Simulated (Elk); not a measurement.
Doping LaGa₂ through the nuclear charge of La

In a virtual crystal each site holds one averaged atom with a fractional nuclear charge, a model of a random alloy or of doping without local disorder.

The cell is held:

```
cell (Å)
  4.3200 0.0000 0.0000
  -2.1600 3.7412 0.0000
  0.0000 0.0000 4.4160
atom  nuclear charge  fractional position
  1  57.00  0.0000 0.0000 0.0000
  2  31.00  0.3333 0.6667 0.5000
  3  31.00  0.6667 0.3333 0.5000
```

The cell is entry 1523791 of the Crystallography Open Database, unrelaxed.

All numbers are PBEsol results (scalar-relativistic) from Elk 11.2.3 (with local patches), with a Γ-centred 8×8×7 k mesh, Fermi–Dirac smearing of 0.054 eV, R·Kmax = 7.5, lmax = 8, sphere radii La 2.61, Ga 2.23 bohr, no spin polarisation. Methods: all-electron APW+lo with Dirac cores.

Spin–orbit coupling is left out of the bands (the Dirac cores keep it), which matters for the heavy atoms. Elk's basis wasn't converged run by run.

Atom 1 changes charge, and the electrons follow. A fractional atom takes the basis of the next heavier element. The Ga 3p3/2 level counts as depth below the Fermi level (valence top where gapped). N(EF) comes from the interpolated density of states, gaps from the mesh and a band path.

```
                              charges  gap (eV)  N(EF), interpolated DOS (states/eV/atom)  sphere electrons − Z, atom 1  interstitial electrons  Ga 3p3/2 (eV)
                           57.00 (La)      0.00                                      0.63                        -2.901                   6.150          92.50
                        57.05 (La–Ce)      0.00                                      0.64                        -2.910                   6.162              ?
                        57.10 (La–Ce)      0.00                                      0.64                        -2.917                   6.173          92.52
host + 0.10 e on a uniform background      0.00                                      0.61                        -2.882                   6.214          92.57
```

Task: Give the missing entry: row "57.05 (La–Ce)", column "Ga 3p3/2 (eV)".

Result: 92.51.

Task: Test the rigid-band picture on the row 57.05 (La–Ce).

Result: It adds 0.05 electrons a cell. With a mean N(EF) of 1.91 states/eV a cell, rigid bands would move the Fermi level by +0.03 eV. The Ga 3p3/2 level deepens by +0.01 eV. The two needn't agree, since the added charge also shifts the potential at the watched atom.

Timing: 4 timed runs behind this (inputs of 3 atoms) needed 68 s to 1.8 min of wall time each, on one thread of Arm Neoverse N1. Launch command: `OMP_NUM_THREADS=1 elk`. The machines were shared with other jobs.
